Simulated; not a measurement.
# TaNi3: equation of state with PBEsol

The system is TaNi3.

```
Ta Ni
1.0
    -1.81350    1.81350    3.72750
     1.81350   -1.81350    3.72750
     1.81350    1.81350   -3.72750
Ta Ni
1 3
Direct
  0.00000 0.00000 0.00000
  0.50000 0.50000 0.00000
  0.25000 0.75000 0.50000
  0.75000 0.25000 0.50000
```

```
Program             : unnamed code
Task                : equation of state
Functional          : PBEsol
Potentials or basis : all-electron LAPW, scalar-relativistic
Basis error allowed : 0.001 eV/atom
k mesh              : 10 × 10 × 10
Occupations         : fermi-dirac, width 0.05 eV
Spin                : collinear spin, ferromagnetic start
Starting moments    : [0.0, 1.0, 1.0, 1.0] μB
```

- Equilibrium volume: 11.90 Å³/atom
- Bulk modulus at fixed shape and positions: 245 GPa
- Pressure derivative of the bulk modulus: 4.5

Energy against volume, from the lowest point:
| volume (Å³/atom) | energy (meV/atom) |
| --- | --- |
| 11.523 | 9.12 |
| 11.769 | 0.44 |
| 12.014 | 0.00 |
| 12.259 | 6.91 |
| 12.504 | 20.37 |
| 12.749 | 39.69 |
| 12.994 | 64.22 |

All runs of the series together: 9.5 min on 4 threads of Arm Neoverse V1, with other jobs on the host.

Caveat: the cell was scaled at fixed shape and fractional positions, which overstates the stiffness of a crystal with free parameters, most of all of layers and chains; the starting moments weren't kept. The run has no spin-orbit coupling, so splittings on Ta are missing.
